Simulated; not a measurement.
Structure from Materials Project entry mp-2805 (possibly hypothetical), not relaxed further.

LuAl3: DFT, PBEsol, PAW with the program's default frozen-core files, scalar-relativistic.

```yaml
crystal:
  lattice:
    - [4.16854226, 0.0, 0.0]
    - [0.0, 4.16854226, 0.0]
    - [0.0, 0.0, 4.16854226]
  atoms:
    - { symbol: Lu, position: [0.0, 0.0, 0.0] }
    - { symbol: Al, position: [0.0, 0.5, 0.5] }
    - { symbol: Al, position: [0.5, 0.5, 0.0] }
    - { symbol: Al, position: [0.5, 0.0, 0.5] }
kpoints:
  mp_grid: { grid: [10, 10, 10] }
  band_path:
    path:
      - [0.0, 0.0, 0.0]
      - [0.0, 0.5, 0.0]
      - [0.5, 0.5, 0.0]
      - [0.0, 0.0, 0.0]
      - [0.5, 0.5, 0.5]
      - [0.0, 0.5, 0.0]
      - [0.5, 0.5, 0.5]
      - [0.5, 0.5, 0.0]
    npoints: 8
scf:
  occupations: { method: fermi_dirac, width: 0.05 }
hamiltonian:
  xc: pbesol
  pseudopotentials: { kind: paw }
output:
  forces: true
  stress: true
  eigenvalues: true
  efg: { contact_densities: true }
  populations: true
  bader: true
  dos: { projected: true, de: 0.2, e_range: [-14, 8] }
```

Output:

```
Lu: projections on atomic orbitals take those of the free atom [Kr 4d10] 4f14 5s2 5p6 5d1 6s2, of charge +0.00 (hamiltonian.pseudopotentials.projection_atoms); the dataset's partial waves leave at most 5.1e-5 of an orbital's norm unspanned inside its sphere
Lu: output.efg is read without spin–orbit coupling, which moves field gradients at and beside such atoms by some per cent and up to a factor of two; PAW files take it under magnetization.noncollinear and magnetization.spin_orbit
Engine: dft
Pseudopotentials: kind: paw
Pseudopotential: Lu, paw, valence charge 25, recommended cutoff 420 eV (normal)
Pseudopotential: Al, paw, valence charge 3, recommended cutoff 420 eV (normal)
Functional definition: PBEsol
  exchange = pbesol_x
  correlation = pbesol_c
Crystal: 4 atoms, lattice volume = 72.436 Å³
Basis set: ecut = 420 eV, 1365 PW (Γ), exchange–correlation on 60×60×60 points (8 copies of the dense FFT grid, shifted against one another)
Bands: 21, of which v1, the nominal top of the filled ones, is band 17 counted from 1 (16 counted from 0)
Symmetry: 48 space group operations
Space group: Pm-3m (ITA 221), of the structure as read, at distance tolerance 4.2e-5 Å
k-points: 56 of 1000
Non-local potential: Lu, projectors of the file, l = 0: 3, l = 1: 2, l = 2: 2, l = 3: 3
Non-local potential: Al, projectors of the file, l = 0: 2, l = 1: 2, l = 2: 1
PAW form: soft (Blöchl's): semilocal exchange-correlation on the pseudo side does not see the compensation charge
PAW frozen core: Lu, regenerated for the run's functional, and the local potential with it (the file was generated under x = pbe(κ = 0.804, μ = 0.2195149727645171), c = pbe(β = 0.06672455060314922))
PAW frozen core: Al, regenerated for the run's functional, and the local potential with it (the file was generated under x = pbe(κ = 0.804, μ = 0.2195149727645171), c = pbe(β = 0.06672455060314922))
PAW one-centre angular grid: Lu, 590 points (default); XC on 64 Gauss nodes
PAW one-centre angular grid: Al, 110 points (default); XC on 64 Gauss nodes
Initial density: superposition of atomic densities (neutral atoms: chi_scale 0, normalization atom), corrected by the library's trained network
Initial wavefunctions: pseudopotential atomic-orbital guess
Functional: x = pbesol(κ = 0.804, μ = 0.12345679012345678), c = pbesol(β = 0.046)
SCF iter   1: F=—  HF=-16186.871975 eV  |F-HF|=—  |Δ(HF+E_count)|=         —  Δρ=3.40e-3  dr2=2.65e-2  ethr=1.77e-3  ⟨swp⟩=7.5  Hψ=6820  notcnv=0
preconditioner: auto → Kerker (q_TF=auto, 2.405 Å⁻¹)  [metal: Δε(μ)=0.075 eV  Ē_g=6.335 eV  σ=0.050 eV  W_gap=0.33  n_scr=18 (ndim 8)  ℏωp=22.2 eV  f_vac=0.000  D(μ)=1.31/eV (n_scr^D=6)]
SCF iter   2: F=—  HF=-16186.865884 eV  |F-HF|=—  |Δ(HF+E_count)|=   6.09e-3  Δρ=2.31e-3  dr2=1.04e-2  ethr=7.81e-5  ⟨swp⟩=2.6  Hψ=2743  notcnv=0
SCF iter   3: F=—  HF=-16186.866658 eV  |F-HF|=—  |Δ(HF+E_count)|=   7.74e-4  Δρ=2.47e-3  dr2=5.93e-3  ethr=3.05e-5  ⟨swp⟩=2.8  Hψ=2453  notcnv=0
SCF iter   4: F=—  HF=-16186.862257 eV  |F-HF|=—  |Δ(HF+E_count)|=   4.40e-3  Δρ=6.22e-4  dr2=1.66e-4  ethr=1.74e-5  ⟨swp⟩=2.8  Hψ=2566  notcnv=0
SCF iter   5: F=—  HF=-16186.862079 eV  |F-HF|=—  |Δ(HF+E_count)|=   1.78e-4  Δρ=2.38e-4  dr2=3.80e-5  ethr=4.89e-7  ⟨swp⟩=3.0  Hψ=2867  notcnv=0
SCF iter   6: F=—  HF=-16186.862224 eV  |F-HF|=—  |Δ(HF+E_count)|=   1.45e-4  Δρ=2.69e-4  dr2=3.35e-5  ethr=1.12e-7  ⟨swp⟩=3.0  Hψ=2500  notcnv=0
SCF iter   7: F=—  HF=-16186.862163 eV  |F-HF|=—  |Δ(HF+E_count)|=   6.03e-5  Δρ=1.20e-5  dr2=1.06e-7  ethr=9.85e-8  ⟨swp⟩=3.2  Hψ=2433  notcnv=0
SCF iter   8: F=—  HF=-16186.862163 eV  |F-HF|=—  |Δ(HF+E_count)|=   1.77e-7  Δρ=7.89e-6  dr2=4.37e-8  ethr=2.94e-10  ⟨swp⟩=9.2  Hψ=8056  notcnv=0
SCF iter   9: F=-16186.862163 eV  HF=-16186.862163 eV  |F-HF|=8.99e-9  |Δ(HF+E_count)|=   1.34e-7  Δρ=9.98e-7  dr2=7.42e-10  ethr=1.29e-10  ⟨swp⟩=6.2  Hψ=5647  notcnv=0
SCF 1 converged in 9 iterations: F = -16186.862163 eV  dr2 = 7.42e-10
  greatest PAW one-centre occupation: 0.998 electrons in one spin orbital (limit 2), on the Lu atom at site 0 (counted from 0), in its partial waves of l = 0
NSCF: frozen V_eff on 57 k-points
SCF converged after 9 iterations
Free energy (F): -16186.862163 eV
Harris-Foulkes:  -16186.862163 eV  (|F-HF|=8.99e-9)
Internal energy: -16186.850804 eV  (E = F + TS)
E sigma→0 (E₀):  -16186.856484 eV
Entropy (-TS):   -0.011359 eV (-2.840 meV/atom)
Fermi energy:    10.867665 eV
--- Per-component energies (eV) ---
  E_band       = -8.995335
  E_kinetic    = 493.408430
  E_local      = -8164.025699  (includes V_loc(G=0)·N_el)
  E_nonlocal   = 610.591775
  E_hartree    = 3530.520019
  E_xc         = -337.069455
  E_vxc        = -348.165054  (∫ρ·V_xc dr)
  E_paw        = -8619.299986  (= ΣΔE_a)
  E_vpaw       = 338.155610  (= ΣTr[D̂ρ^β])
  E_aug_tail   = 0.000028  (compensation charges beyond the density's cutoff)
  E_ewald      = -3702.225502
  E_core_change = 1.249585  (= ΣΔE_core)
  E_smearing   = -0.011359  (= −TS)
  E_closure    = -0.000000  (closes the sum)
  Σ components = -16186.862163   (vs F -16186.862163, Δ=0.00e0)
--- Forces (eV/Å), atoms counted from 1 ---
  atom   1  Lu    -0.00000000    -0.00000000     0.00000000
  atom   2  Al     0.00000000    -0.00000000     0.00000000
  atom   3  Al    -0.00000000     0.00000000    -0.00000000
  atom   4  Al     0.00000000    -0.00000000     0.00000000
  max |Σ_I F_I| component: 3.62e-31 eV/Å
--- Stress (GPa, compression-positive) ---
       -1.419666      -0.000000       0.000000
       -0.000000      -1.419666      -0.000000
        0.000000       0.000000      -1.419666
  P = ⅓ Tr σ = -1.4197 GPa (-14.197 kbar)
--- PAW observables at the nuclei: V_zz in 10²¹ V/m², potentials from the cell's mean, atoms counted from 1 ---
  atom   1  Lu V_zz =    +0.000000   η = 0.0000   by run symmetry: forbidden
            electrostatic potential = -13867.277496 V   contact ρ = 6956024.901561 e/Å³
  atom   2  Al V_zz =    +2.223041   η = 0.0000   by run symmetry: allowed
            electrostatic potential = -1232.679166 V   contact ρ = 10044.465564 e/Å³
  atom   3  Al V_zz =    +2.223041   η = 0.0000   by run symmetry: allowed
            electrostatic potential = -1232.679166 V   contact ρ = 10044.465564 e/Å³
  atom   4  Al V_zz =    +2.223041   η = 0.0000   by run symmetry: allowed
            electrostatic potential = -1232.679166 V   contact ρ = 10044.465564 e/Å³
--- Band table (eV; the first three rows and the last of 56) ---
  k-point 0: bands = ["-44.7390", "-15.4991", "-15.4991", "-15.4991", "0.9555", "6.3194", "6.3194", "6.3194", "6.3212", "6.3212", "6.3212", "6.3508", "7.9765", "7.9765", "9.3029", "9.3029", "9.3029", "11.9108", "12.7105", "12.7105", "12.7105"]
  k-point 1: bands = ["-44.7390", "-15.5046", "-15.4987", "-15.4987", "1.0534", "6.3141", "6.3162", "6.3200", "6.3200", "6.3238", "6.3238", "6.3501", "7.4271", "8.0534", "9.2846", "9.2846", "9.5768", "12.3788", "12.5738", "12.5738", "12.7560"]
  k-point 2: bands = ["-44.7388", "-15.5187", "-15.4976", "-15.4976", "1.3436", "6.2070", "6.3084", "6.3210", "6.3210", "6.3314", "6.3314", "6.3484", "6.4872", "8.2763", "9.2304", "9.2304", "10.1056", "12.3286", "12.3286", "12.8824", "13.3983"]
  k-point 55: bands = ["-44.7369", "-15.5400", "-15.5400", "-15.5400", "5.9155", "5.9155", "5.9155", "6.1017", "6.3358", "6.3358", "6.3358", "6.3420", "6.3420", "6.3420", "6.8533", "8.3256", "8.3256", "8.3256", "11.1878", "14.9801", "14.9801"]
--- Löwdin populations: 4 sites ---
  site symbol       q [e]
     0     Lu     25.2283
     1     Al      2.8917
     2     Al      2.8917
     3     Al      2.8917
  spilling = 0.002841 (of n_electrons = 34.000000)
--- Bader charges: 4 sites ---
  site symbol  charge [e]  shift [e]
     0     Lu      0.9666     0.0000
     1     Al     -0.3222     0.0000
     2     Al     -0.3222     0.0000
     3     Al     -0.3222     0.0000
  estimated error of the sums over rays = 2.5e-4 e
```

populations.tsv:

```
# site	symbol	l	j	q
# orbitals = lowdin
# n_electrons = 34.000000
# spilling = 0.002841
# projection_atom_Lu: [Kr 4d10] 4f14 5s2 5p6 5d1 6s2
0	Lu	0_5S	-	1.961279
0	Lu	0_6S	-	0.364534
0	Lu	1_5P	-	5.969477
0	Lu	2_5D	-	2.961339
0	Lu	3_4F	-	13.971711
1	Al	0_3S	-	0.821812
1	Al	1_3P	-	2.069881
2	Al	0_3S	-	0.821812
2	Al	1_3P	-	2.069881
3	Al	0_3S	-	0.821812
3	Al	1_3P	-	2.069881
```

bader_charges.tsv:

```
# site	symbol	x_ang	y_ang	z_ang	partial_charge_e	electrons	volume_ang3	relative_density_drop	shared_charge_e	partial_wave_shift_e
# quadrature_error_electrons = 2.5e-4
0	Lu	0.0000	0.0000	0.0000	0.96661	70.03339	16.27	-	0.96661	0.00000
1	Al	0.0000	2.0843	2.0843	-0.32220	13.32220	18.72	-	-0.32220	0.00000
2	Al	2.0843	2.0843	0.0000	-0.32221	13.32221	18.72	-	-0.32221	0.00000
3	Al	2.0843	0.0000	2.0843	-0.32221	13.32221	18.72	-	-0.32221	0.00000
```

Run time: the run behind this (4 atoms in its input) took 27 s on one thread (processor not recorded). The program was a development build.
